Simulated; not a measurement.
A relaxation computed with an electronic-structure code, from input to last step.

```yaml
crystal:
  lattice:
    - [5.4073439839, 0.0, 0.0]
    - [0.0, 5.4073439839, 0.0]
    - [0.0, 0.0, 4.0264036087]
  atoms:
    - { symbol: W, position: [0.5, 0.0, 0.935437927] }
    - { symbol: W, position: [0.0, 0.5, 0.064562073] }
    - { symbol: O, position: [0.25, 0.75, 0.0] }
    - { symbol: O, position: [0.75, 0.75, 0.0] }
    - { symbol: O, position: [0.75, 0.25, 0.0] }
    - { symbol: O, position: [0.25, 0.25, 0.0] }
    - { symbol: O, position: [0.5, 0.0, 0.4938510708] }
    - { symbol: O, position: [0.0, 0.5, 0.5061489292] }
basis:
  ecutwfc: 420
kpoints:
  mp_grid: { grid: [6, 6, 8] }
hamiltonian:
  xc: pbe
  hubbard: { sites: [{ species: W, l: d, u_eff: 6.2 }] }
scf:
  occupations: { method: gaussian, width: 0.02 }
output:
  forces: true
  stress: true
  eigenvalues: true
relax:
  adjacent_minimum: "off"
  f_tol: 0.01
  max_steps: 30
  cell: { stress_tol: 0.1, fix: [volume] }
```

```bash
dft run input.yaml --threads 2 --pin off --max-ram 5120MiB --backend cpu --events-out ev --progress --plain --runs-dir out
```

These are results of an electronic-structure code, DFT PBE+U, scalar-relativistic, plane waves, PAW, not measurements.

The volume is held at 1.03 times that of the relaxed cell.

Of 8 frames 7 are shown, positions in Å and forces in eV/Å; the SCF threshold varies from step to step. Steps run on the plane waves of an earlier cell, with a Pulay correction in the pressure. The basis is chosen afresh for the last frame, the zero of the energies, and at times for earlier ones too; energy and pressure step there, also at an unchanged geometry.

```xyz
8
Lattice="5.4073 0.0000 0.0000 0.0000 5.4073 0.0000 0.0000 0.0000 4.0264" Properties=species:S:1:pos:R:3:forces:R:3 pbc="T T T" step=1 free_energy_over_end_meV_per_atom=4.18 pressure_GPa=-6.15
W     2.7037    0.0000    3.7665    0.0000    0.0000   -0.3742
W     0.0000    2.7037    0.2600    0.0000    0.0000    0.3742
O     1.3518    4.0555    0.0000    0.0000    0.0000    0.0000
O     4.0555    4.0555    0.0000    0.0000    0.0000    0.0000
O     4.0555    1.3518    0.0000    0.0000    0.0000    0.0000
O     1.3518    1.3518    0.0000    0.0000    0.0000    0.0000
O     2.7037    0.0000    1.9884    0.0000    0.0000    0.6828
O     0.0000    2.7037    2.0380    0.0000    0.0000   -0.6828
8
Lattice="5.3981 0.0000 0.0000 0.0000 5.3981 0.0000 0.0000 0.0000 4.0402" Properties=species:S:1:pos:R:3:forces:R:3 pbc="T T T" step=2 free_energy_over_end_meV_per_atom=1.97 pressure_GPa=-4.56
W     2.6991    0.0000    3.7984    0.0000    0.0000   -0.4006
W     0.0000    2.6991    0.2418    0.0000    0.0000    0.4006
O     1.3495    4.0486    0.0000    0.0000    0.0000    0.0000
O     4.0486    4.0486    0.0000    0.0000    0.0000    0.0000
O     4.0486    1.3495    0.0000    0.0000    0.0000    0.0000
O     1.3495    1.3495    0.0000    0.0000    0.0000    0.0000
O     2.6991    0.0000    2.0306    0.0000    0.0000    0.2356
O     0.0000    2.6991    2.0096    0.0000    0.0000   -0.2356
8
Lattice="5.3933 0.0000 0.0000 0.0000 5.3933 0.0000 0.0000 0.0000 4.0474" Properties=species:S:1:pos:R:3:forces:R:3 pbc="T T T" step=3 free_energy_over_end_meV_per_atom=1.27 pressure_GPa=-4.18
W     2.6966    0.0000    3.7975    0.0000    0.0000   -0.2699
W     0.0000    2.6966    0.2500    0.0000    0.0000    0.2699
O     1.3483    4.0450    0.0000    0.0000    0.0000    0.0000
O     4.0450    4.0450    0.0000    0.0000    0.0000    0.0000
O     4.0450    1.3483    0.0000    0.0000    0.0000    0.0000
O     1.3483    1.3483    0.0000    0.0000    0.0000    0.0000
O     2.6966    0.0000    2.0350    0.0000    0.0000    0.1323
O     0.0000    2.6966    2.0124    0.0000    0.0000   -0.1323
8
Lattice="5.3621 0.0000 0.0000 0.0000 5.3621 0.0000 0.0000 0.0000 4.0946" Properties=species:S:1:pos:R:3:forces:R:3 pbc="T T T" step=4 free_energy_over_end_meV_per_atom=0.17 pressure_GPa=-2.71
W     2.6811    0.0000    3.8050    0.0000    0.0000    0.0459
W     0.0000    2.6811    0.2896    0.0000    0.0000   -0.0459
O     1.3405    4.0216    0.0000    0.0000    0.0000    0.0000
O     4.0216    4.0216    0.0000    0.0000    0.0000    0.0000
O     4.0216    1.3405    0.0000    0.0000    0.0000    0.0000
O     1.3405    1.3405    0.0000    0.0000    0.0000    0.0000
O     2.6811    0.0000    2.0564    0.0000    0.0000   -0.0283
O     0.0000    2.6811    2.0382    0.0000    0.0000    0.0283
8
Lattice="5.3671 0.0000 0.0000 0.0000 5.3671 0.0000 0.0000 0.0000 4.0870" Properties=species:S:1:pos:R:3:forces:R:3 pbc="T T T" step=5 free_energy_over_end_meV_per_atom=0.13 pressure_GPa=-2.94
W     2.6836    0.0000    3.8031    0.0000    0.0000    0.0039
W     0.0000    2.6836    0.2838    0.0000    0.0000   -0.0039
O     1.3418    4.0253    0.0000    0.0000    0.0000    0.0000
O     4.0253    4.0253    0.0000    0.0000    0.0000    0.0000
O     4.0253    1.3418    0.0000    0.0000    0.0000    0.0000
O     1.3418    1.3418    0.0000    0.0000    0.0000    0.0000
O     2.6836    0.0000    2.0527    0.0000    0.0000   -0.0060
O     0.0000    2.6836    2.0343    0.0000    0.0000    0.0060
8
Lattice="5.3671 0.0000 0.0000 0.0000 5.3671 0.0000 0.0000 0.0000 4.0870" Properties=species:S:1:pos:R:3:forces:R:3 pbc="T T T" step=6 free_energy_over_end_meV_per_atom=-0.01 pressure_GPa=-2.93
W     2.6836    0.0000    3.8031    0.0000    0.0000    0.0037
W     0.0000    2.6836    0.2838    0.0000    0.0000   -0.0037
O     1.3418    4.0253    0.0000    0.0000    0.0000    0.0000
O     4.0253    4.0253    0.0000    0.0000    0.0000    0.0000
O     4.0253    1.3418    0.0000    0.0000    0.0000    0.0000
O     1.3418    1.3418    0.0000    0.0000    0.0000    0.0000
O     2.6836    0.0000    2.0527    0.0000    0.0000   -0.0061
O     0.0000    2.6836    2.0343    0.0000    0.0000    0.0061
8
Lattice="5.3650 0.0000 0.0000 0.0000 5.3650 0.0000 0.0000 0.0000 4.0903" Properties=species:S:1:pos:R:3:forces:R:3 pbc="T T T" step=8 free_energy_over_end_meV_per_atom=0.00 pressure_GPa=-2.85
W     2.6825    0.0000    3.8045    0.0000    0.0000    0.0008
W     0.0000    2.6825    0.2858    0.0000    0.0000   -0.0008
O     1.3412    4.0237    0.0000    0.0000    0.0000    0.0000
O     4.0237    4.0237    0.0000    0.0000    0.0000    0.0000
O     4.0237    1.3412    0.0000    0.0000    0.0000    0.0000
O     1.3412    1.3412    0.0000    0.0000    0.0000    0.0000
O     2.6825    0.0000    2.0544    0.0000    0.0000   -0.0004
O     0.0000    2.6825    2.0359    0.0000    0.0000    0.0004
```

Time: 54 s on 2 threads of Arm Neoverse V2, with other jobs on the host, peak memory 0.63 GiB.

Spin–orbit coupling is left out, which can shift energies with elements as heavy as these.